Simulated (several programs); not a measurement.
Many methods on one cell: K2S (Fm-3m)

Measured values to be reproduced:
- volume: 33.85 Å³ an atom (from the lattice constants; cubic lattice constant; a printed reference work on crystal structures of fluorite and antifluorite compounds)

A 3-atom cell of K2S started from a crystallographic database, relaxed with r2SCAN in the unnamed code, was computed with several methods. It is cubic, Fm-3m (No. 225); a = 7.405 Å in the conventional setting, 33.84 Å³ an atom. Around K lie 4 S at 3.21 Å; around S lie 8 K at 3.21 Å. The values are computed, spin-unpolarised.

```cif
data_structure
_symmetry_space_group_name_H-M 'Fm-3m'
_symmetry_Int_Tables_number 225
_cell_length_a 7.4054
_cell_length_b 7.4054
_cell_length_c 7.4054
_cell_angle_alpha 90.000
_cell_angle_beta 90.000
_cell_angle_gamma 90.000
_cell_volume 406.12
loop_
_atom_site_label
_atom_site_type_symbol
_atom_site_symmetry_multiplicity
_atom_site_Wyckoff_symbol
_atom_site_fract_x
_atom_site_fract_y
_atom_site_fract_z
_atom_site_occupancy
K1 K 8 c 0.25000 0.75000 0.75000 1
S1 S 4 a 0.00000 0.00000 0.00000 1
```

Gaps and times are for a single point on this cell; volume and bulk modulus come from each method's own relaxation or energy curve at fixed shape. Times are rough, from shared hosts (Arm Neoverse N1; Arm Neoverse V2; Intel Xeon Platinum 8488C), and each method has its own mesh and cell size. A dagger marks a closed or tiny gap in a crystal that DFT finds insulating: a failure of the method or a wrong SCF state. A star marks a curve whose lowest point is an end point. PM6 (MOPAC), PM7 (MOPAC), GFN1-xTB (tblite), GFN2-xTB (tblite) treat a cluster of cells at its zone centre, which samples few k points: where these miss a band edge, the gap comes out too large for that reason alone. Gaps from k meshes are read at a limited set of points (mesh, symmetry points, PBE's band edges), so each method's own least gap may be somewhat smaller. xTB and the PM methods were fitted mostly to molecules, and can miss a solid's gap by electronvolts. Minimal bases can be far off for gaps. Times of the plane-wave ladder aren't listed, since it ran on unlike processors and cards. GLLB-SC's gap includes the derivative discontinuity. G0W0 is at finite bands, cutoff and mesh. d marks a direct gap, i an indirect one (no mark: not told apart), a dash a value that wasn't computed or didn't pass its checks.

| method | kind | gap (eV) | own volume (Å³/atom) | bulk modulus (GPa) | atoms computed | processor time |
| --- | --- | --- | --- | --- | --- | --- |
| PBEsol | semilocal | – | 32.84 | – | 3 | – |
| light PBE (260 eV and a coarse mesh) | light plane-wave | 2.36 i | – | – | 3 | 0.56 s |
| PBE | semilocal | 2.38 i | 34.61 | 18 | 3 | – |
| LDA | semilocal | 2.11 i | 31.01 | – | 3 | – |
| GFN1-xTB (tblite) | tight binding | 0.00† | 30.62* | 20* | cluster | – |
| r2SCAN | semilocal | 2.75 i | 33.84 | 20 | 3 | – |
| PM6 (MOPAC) | semi-empirical | 7.90 | – | – | cluster | – |
| GFN2-xTB (tblite) | tight binding | 0.04† | – | – | cluster | – |
| PM7 (MOPAC) | semi-empirical | 9.00 | – | – | cluster | – |
| PBE/SZV (CP2K) | small basis | overlap 0.06† | – | – | 3 | – |
| GLLB-SC (GPAW) | model potential | 6.03 | – | – | 3 | – |
| PBE/single zeta (GPAW) | small basis | 1.76 d | – | – | 3 | – |
| PBE/DZVP (CP2K) | small basis | 2.46 i | 34.73 | 19 | 3 | – |
| G0W0@PBE (260 eV screening cutoff) | many-body | 4.00 | – | – | 3 | – |
| G0W0@r2SCAN (180 eV screening cutoff) | many-body | 4.21 | – | – | 3 | – |
| G0W0@PBE0 (180 eV screening cutoff) | many-body | 4.79 | – | – | 3 | – |
| G0W0@LDA (140 eV screening cutoff) | many-body | 3.82 | – | – | 3 | – |
| HSE06 | hybrid | 3.31 i | 34.07 | – | 3 | – |
| PBE0 | hybrid | 4.01 i | – | – | 3 | – |
| G0W0@HSE06 (180 eV screening cutoff) | many-body | 4.54 | – | – | 3 | – |
| Hartree-Fock | exact exchange | 9.00 i | – | – | 3 | – |
| DDH-PBE0 | hybrid | 4.50 i | – | – | 3 | – |
| r2SCAN0 | hybrid | 4.17 i | – | – | 3 | – |

Against HSE06 (3.31 eV) and with closed or daggered gaps left aside, the nearest gap at the points sampled is that of G0W0@LDA (140 eV screening cutoff) (+0.51 eV) and the farthest that of Hartree-Fock (+5.69 eV). HSE06 is only a yardstick of convenience, and nearness to it can be luck.

Volumes against r2SCAN's: PBEsol -3.0 %, PBE +2.3 %, LDA -8.4 %, PBE/DZVP (CP2K) +2.6 %, HSE06 +0.7 %.

Comparison with experiment:
- Volume, measured 33.85 Å³ an atom: PBEsol -3.0 %, PBE +2.3 %, LDA -8.4 %, r2SCAN 0.0 %, PBE/DZVP (CP2K) +2.6 %, HSE06 +0.7 %.
The calculations are for a static lattice; samples hold vibrations, temperature and, in optical gaps, excitons. A measured value is shown where most reports agree with it, and only for the quantities listed.
